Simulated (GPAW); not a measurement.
The system is Au.

```xyz
1
Lattice="0.0000 2.0350 2.0350 2.0350 0.0000 2.0350 2.0350 2.0350 0.0000" Properties=species:S:1:pos:R:3 pbc="T T T"
Au    0.0000    0.0000    0.0000
```

```yaml
Program: GPAW 26.7.0
Task: relaxation of cell and atoms
Functional: PBEsol
Potentials_or_basis: PAW data sets generated in the run's folder for this functional
Cutoff: 600 eV
Basis: pw
k_mesh: 11 × 11 × 11
Occupations: fermi-dirac, width 0.05 eV
Spin: no spin polarisation
```

At the start: pressure 4.7 GPa; volume 16.85 Å³/atom.

How do energy, volume and symmetry change on relaxing?

Over 3 steps the energy falls by 6.3 meV/atom and the volume is 17.28 Å³/atom (+2.5 %); space group Fm-3m (No. 225, to 0.05 Å).

The path:
| step | energy change (eV) | largest force (eV/Å) | pressure (GPa) | volume (Å³) |
| --- | --- | --- | --- | --- |
| 1 | 0.0000 | 0.0000 | 4.67 | 16.85 |
| 2 | -0.0062 | 0.0000 | 0.70 | 17.21 |
| 3 | -0.0063 | 0.0000 | 0.03 | 17.28 |

Final structure:
```xyz
1
Lattice="0.0000 2.0519 2.0519 2.0519 0.0000 2.0519 2.0519 2.0519 0.0000" Properties=species:S:1:pos:R:3 pbc="T T T"
Au    0.0000    0.0000    0.0000
```

Caveat: with this Au data set, volumes or pressures lay over 1.5 % or 2 GPa off other programs in two to four cells of ten; the real-space grid changes only in steps as the cell moves.

Cost: the PBEsol cell relaxation behind this took 26 s (wall time) on one thread of Arm Neoverse V2. The host was shared with other jobs, which can slow a run.
